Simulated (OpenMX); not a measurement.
# CdO under changes of volume

One of the cells (16.468 Å³/atom); the others are scaled copies at fixed shape and fractional positions:

```
Cd O
1.0
     3.64389    0.00000    0.00000
    -1.82195    3.15571    0.00000
     0.00000    0.00000    5.72849
Cd O
2 2
Direct
  0.33333 0.66667 0.99866
  0.66667 0.33333 0.49866
  0.33333 0.66667 0.38624
  0.66667 0.33333 0.88624
```

Measurements of this composition are mostly on another form, of space group No. 225.

| Quantity | Value |
| --- | --- |
| Program | OpenMX 3.8.5 |
| Functional | LDA |
| Potentials or basis | OpenMX 2013 LDA set, Cd7.0-s3p2d2, O6.0-s2p2d1, fixed grid of 42 × 42 × 75 points |
| k mesh | 9 × 9 × 5 |
| Occupations | fermi-dirac, width 0.05 eV |
| Spin | no spin polarisation |

| volume (Å³/atom) | energy over the lowest point (meV/atom) | largest force (eV/Å) |
| --- | --- | --- |
| 15.480 | 0.00 | 0.042 |
| 15.809 | 0.15 | 0.047 |
| 16.139 | 5.12 | 0.068 |
| 16.468 | 14.40 | 0.058 |
| 16.797 | 27.56 | 0.074 |
| 17.127 | 44.12 | 0.095 |
| 17.456 | ? | ? |

**Question.** What does the run at 17.456 Å³/atom give?

**Answer.** Energy over the lowest point 63.68 meV/atom; largest force 0.076 eV/Å.

Worked out: A Birch-Murnaghan fit of order 3 (a polynomial in V^(-2/3)) to the other rows has its minimum at 15.63 Å³/atom with B0 = V·E''(V) = 119 GPa and B' = 4.5 at fixed shape and positions, which overstates the stiffness. It gives 63.70 meV/atom at 17.456 Å³/atom, against the run's 63.68.

Energies are extrapolated to zero smearing.

Caveats: the basis of atomic orbitals isn't converged, which shifts pressures, moduli and gaps.

Time and hardware: 7 timed runs behind this (LDA single point; inputs of 4 atoms) took 3.9 to 5.4 min of wall time each (median 5 min), on one thread of Intel Xeon Platinum 8259CL (Skylake/Cascade Lake). Launch command: `openmx CdO.dat -nt 1 > CdO.std`. The hosts were shared with other jobs, which can slow a run.
